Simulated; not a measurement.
# Al2O3: how settings move the results

An exercise on one series of results from a longer session: the logs are not shown, and one member is left open.

Computed with an electronic-structure code (DFT LDA, scalar-relativistic, plane waves, PAW for the base; runs at other levels say so in their headings and inputs, unless a step's input says otherwise).

1 further run of the same task is left out (set aside as unsound or not needed). Runs told in other sessions of the task aren't counted.

## The system as given

Symmetry: R3m, No. 160, trigonal system. The conventional cell has a = 3.002 Å, b = 3.002 Å, c = 17.300 Å, α = 90.00°, β = 90.00°, γ = 120.00°. Around Al (site symmetry 3m) lie 6 O at 1.96 to 1.98 Å. Al (site symmetry 3m) has 5 O at 1.73 to 1.96 Å in its first shell of neighbours. Around O (site symmetry 3m) lie 3 Al at 1.73 Å. O (site symmetry 3m) has 4 Al at 1.92 to 1.98 Å in its first shell of neighbours. O (site symmetry 3m) has 4 Al at 1.96 Å in its first shell of neighbours.

Structure file:

```cif
data_structure
_symmetry_space_group_name_H-M 'R3m:H'
_symmetry_Int_Tables_number 160
_cell_length_a 3.0017
_cell_length_b 3.0017
_cell_length_c 17.3001
_cell_angle_alpha 90.000
_cell_angle_beta 90.000
_cell_angle_gamma 120.000
_cell_volume 134.99
loop_
_atom_site_label
_atom_site_type_symbol
_atom_site_symmetry_multiplicity
_atom_site_Wyckoff_symbol
_atom_site_fract_x
_atom_site_fract_y
_atom_site_fract_z
_atom_site_occupancy
Al1 Al 3 a 0.66667 0.33333 0.14039 1
Al2 Al 3 a 0.00000 0.00000 0.30674 1
O1 O 3 a 0.66667 0.33333 0.30516 1
O2 O 3 a 0.33333 0.66667 0.08454 1
O3 O 3 a 0.00000 0.00000 0.19349 1
```

Source of the structure: the Materials Project (structure only). It is taken as it stands there.

## The base run, which the others are set against

input.yaml

```yaml
crystal:
  lattice:
    - [1.500843248, 0.8665122532, 5.76671378]
    - [-1.500843248, 0.8665122532, 5.76671378]
    - [0.0, -1.7330245065, 5.76671378]
  atoms:
    - { symbol: Al, position: [0.80706128, 0.80706128, 0.80706128] }
    - { symbol: Al, position: [0.30673961, 0.30673961, 0.30673961] }
    - { symbol: O, position: [0.97182741, 0.97182741, 0.97182741] }
    - { symbol: O, position: [0.41787587, 0.41787587, 0.41787587] }
    - { symbol: O, position: [0.19349481, 0.19349481, 0.19349481] }
basis:
  ecutwfc: 420
kpoints:
  mp_grid: { grid: [12, 12, 12] }
hamiltonian:
  xc: lda
scf:
  occupations: { method: gaussian, width: 0.02 }
output:
  forces: true
  stress: true
  eigenvalues: true
  populations: true
  write_density: true
  write_potential: true
  elf: true
  volumetric_format: npy
```

Its results, from an earlier run: -539.8681 eV/atom at zero smearing, pressure -3.91 GPa, largest force 0.019 eV/Å, gap on the mesh 4.22 eV, in 6 SCF cycles and 40 s.

Set-up of the first run:

input.yaml

```yaml
crystal:
  lattice:
    - [1.500843248, 0.8665122532, 5.76671378]
    - [-1.500843248, 0.8665122532, 5.76671378]
    - [0.0, -1.7330245065, 5.76671378]
  atoms:
    - { symbol: Al, position: [0.80706128, 0.80706128, 0.80706128] }
    - { symbol: Al, position: [0.30673961, 0.30673961, 0.30673961] }
    - { symbol: O, position: [0.97182741, 0.97182741, 0.97182741] }
    - { symbol: O, position: [0.41787587, 0.41787587, 0.41787587] }
    - { symbol: O, position: [0.19349481, 0.19349481, 0.19349481] }
basis:
  ecutwfc: 420
kpoints:
  mp_grid: { grid: [12, 12, 12] }
hamiltonian:
  xc: lda
scf:
  occupations: { method: gaussian, width: 0.02 }
output:
  forces: true
  stress: true
  eigenvalues: true
relax:
  adjacent_minimum: "off"
  f_tol: 0.01
  max_steps: 60
  cell: { stress_tol: 0.05 }
```

Started as:

```sh
dft run input.yaml --threads 1 --pin off --max-ram 2560MiB --backend cpu --events-out ev --progress --plain --runs-dir out
```

Among the steps run: Relaxation, functional: LDA; Relaxing with functional PBEsol; Relaxing with functional PBE; Relaxing with functional r2SCAN.

One of the session's tables, all rows but one given; the rest of the session is left out.

```
functional  a (Å)   c (Å)  volume (Å³/atom)  gap on the mesh (eV)
       LDA  2.988  17.155              8.84                  4.36
    PBEsol  3.016  17.323              9.10                  4.07
       PBE  3.035  17.506              9.31                  4.01
    r2SCAN      ?       ?                 ?                     ?
```

Q: Estimate the row for r2SCAN from the others.

As computed: a (Å): 3.003; c (Å): 17.340; volume (Å³/atom): 9.03; gap on the mesh (eV): 5.06. In the column «a (Å)» it lies between LDA (2.988) and PBEsol (3.016).

Wall times with 5 atoms in the input, where recorded: LDA single point, 40 s; LDA cell relaxation, 3.7 min; PBEsol cell relaxation, 3.8 min; r2SCAN cell relaxation, 4.4 min; PBE cell relaxation, 4.5 min. They ran on one thread of Intel Xeon at 2.5 GHz (Skylake/Cascade Lake). This isn't a like-for-like benchmark. The hosts were shared, so the times are rough. The program was a development build.
